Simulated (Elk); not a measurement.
**Bands of PrAg**

```
Pr Ag
1.0
     3.78000    0.00000    0.00000
     0.00000    3.78000    0.00000
     0.00000    0.00000    3.78000
Pr Ag
1 1
Direct
  0.50000 0.50000 0.50000
  0.00000 0.00000 0.00000
```

Atom numbers follow the list: Pr1, Ag2.

The geometry is COD entry 1509511, unchecked; take it as a test cell.

Semilocal functionals without a Hubbard term describe localised f shells poorly; where the shell is localised, the real material differs.

Runs of this kind can end on a higher state of the open shell or of the magnetic order, so this needn't be the ground state of the method.

Spin–orbit coupling is left out, though it moves levels of the heavy atoms by tenths of an eV or more.

These are results of DFT, PBE, all-electron APW+lo, Dirac cores, scalar-relativistic bands in Elk 11.2.3 with local patches, not measurements.

Settings: a Γ-centred 9×9×9 k mesh, Fermi–Dirac smearing of 0.0816 eV, R·Kmax = 8 on the mean sphere radius, lmax = 10, spin-polarised from start moments Pr1 up, ending with a cell moment of 2.51 μB; no run of a second program bears this one out, and levels, gaps and moments can depend on Elk's basis and start.

Points in fractions of the reciprocal vectors of this cell: Γ (0, 0, 0), X (0, 0.5, 0), M (0.5, 0.5, 0), R (0.5, 0.5, 0.5). The path runs Γ–X–M–Γ–R–X–R–M. Energies are in eV from the Fermi level; (×n) counts levels within 4 meV of each other, which need not be degenerate by symmetry.

Question: Metal or insulator at this level of theory?

Answer: No gap opens: metallic or semimetallic.

Question: Tabulate bands 12 to 18 of the spin-down channel, counted from the lowest band of the run, along the path.

Answer: 
```csv
k (1/Å),point,band 12,band 13,band 14,band 15,band 16,band 17,band 18
0.00,Γ,-4.53,-4.53,-4.53,0.76,0.76,1.47,1.48
0.14,,-4.54,-4.54,-4.53,0.75,0.80,1.45,1.48
0.28,,-4.54,-4.54,-4.52,0.71,0.83,1.38,1.48
0.42,,-4.55,-4.51,-4.26,0.57,0.66,1.36,1.47
0.55,,-4.56,-4.50,-3.60,-0.11,0.60,1.42,1.46
0.69,,-4.57,-4.49,-2.82,-0.99,0.56,1.46,1.47
0.83,X,-4.56,-4.49,-2.08,-1.79,0.54,1.45,1.48
0.97,,-4.55,-4.51,-1.91,-1.85,0.64,1.40,1.48
1.11,,-4.57,-4.50,-2.00,-1.46,0.89,1.29,1.43
1.25,,-4.65,-4.41,-2.16,-0.82,1.17,1.20,1.39
1.39,,-4.72,-4.29,-2.26,-0.11,1.06,1.36,1.40
1.52,,-4.78,-4.20,-2.30,0.54,0.95,1.35,1.44
1.66,M,-4.79,-4.17,-2.31,0.90,0.91,1.33,1.34
1.80,,-4.77,-4.20,-2.31,0.57,0.93,1.35,1.44
1.94,,-4.71,-4.29,-2.37,0.09,1.00,1.36,1.44
2.08,,-4.62,-4.43,-2.65,-0.09,1.09,1.36,1.39
2.22,,-4.59,-4.54,-3.20,0.16,1.13,1.23,1.38
2.35,,-4.63,-4.50,-3.84,0.58,1.06,1.16,1.40
2.49,,-4.58,-4.50,-4.37,0.76,0.93,1.28,1.44
2.63,,-4.55,-4.53,-4.52,0.77,0.82,1.42,1.46
2.77,,-4.54,-4.53,-4.53,0.76,0.77,1.47,1.48
2.84,Γ,-4.53,-4.53,-4.53,0.76,0.76,1.47,1.48
2.91,,-4.54,-4.54,-4.53,0.77,0.77,1.47,1.48
3.04,,-4.55,-4.55,-4.50,0.80,0.80,1.43,1.46
3.18,,-4.57,-4.57,-4.35,0.87,0.87,1.32,1.42
3.32,,-4.60,-4.60,-3.90,0.97,0.97,1.18,1.36
3.45,,-4.63,-4.63,-3.36,0.92,0.92,1.10,1.33
3.59,,-4.59,-4.59,-2.87,0.58,0.58,1.16,1.39
3.73,,-4.47,-4.47,-2.47,0.09,0.09,1.21,1.44
3.87,,-4.36,-4.36,-2.12,-0.42,-0.42,1.13,1.48
4.00,,-4.26,-4.26,-1.77,-0.85,-0.85,0.88,1.50
4.14,,-4.18,-4.18,-1.43,-1.14,-1.14,0.49,1.51
4.28,R,-4.15,-4.15,-1.25,-1.25,-1.24,0.26,1.51
4.42,,-4.20,-4.17,-1.43,-1.14,-1.13,0.49,1.51
4.55,,-4.31,-4.21,-1.74,-0.86,-0.85,0.89,1.50
4.69,,-4.46,-4.28,-1.98,-0.53,-0.45,1.17,1.47
4.83,,-4.60,-4.35,-2.10,-0.43,0.02,1.32,1.41
4.97,,-4.63,-4.42,-2.11,-0.71,0.52,1.29,1.40
5.11,,-4.61,-4.48,-2.03,-1.22,0.96,1.04,1.45
5.25,,-4.56,-4.51,-1.91,-1.73,0.75,1.29,1.47
5.38,,-4.56,-4.49,-2.04,-1.80,0.57,1.44,1.48
5.45,X,-4.56,-4.49,-2.08,-1.79,0.54,1.45,1.48
6.63,R,-4.15,-4.15,-1.25,-1.25,-1.24,0.26,1.51
6.76,,-4.21,-4.15,-1.42,-1.15,-1.15,0.46,1.51
6.88,,-4.35,-4.16,-1.72,-0.86,-0.86,0.82,1.50
7.01,,-4.56,-4.16,-1.98,-0.43,-0.43,1.09,1.49
7.14,,-4.77,-4.16,-2.15,0.09,0.09,1.24,1.47
7.27,,-4.79,-4.16,-2.25,0.58,0.58,1.31,1.42
7.40,,-4.80,-4.17,-2.30,0.86,0.87,1.34,1.34
7.46,M,-4.79,-4.17,-2.31,0.90,0.91,1.33,1.34
```

Run time: the Elk run behind this (2 atoms in its input) took 2 min (wall time) on one thread of AMD EPYC 9R45 (Zen 5). Command: `OMP_NUM_THREADS=1 elk`. The host was shared with other jobs, which can slow a run.
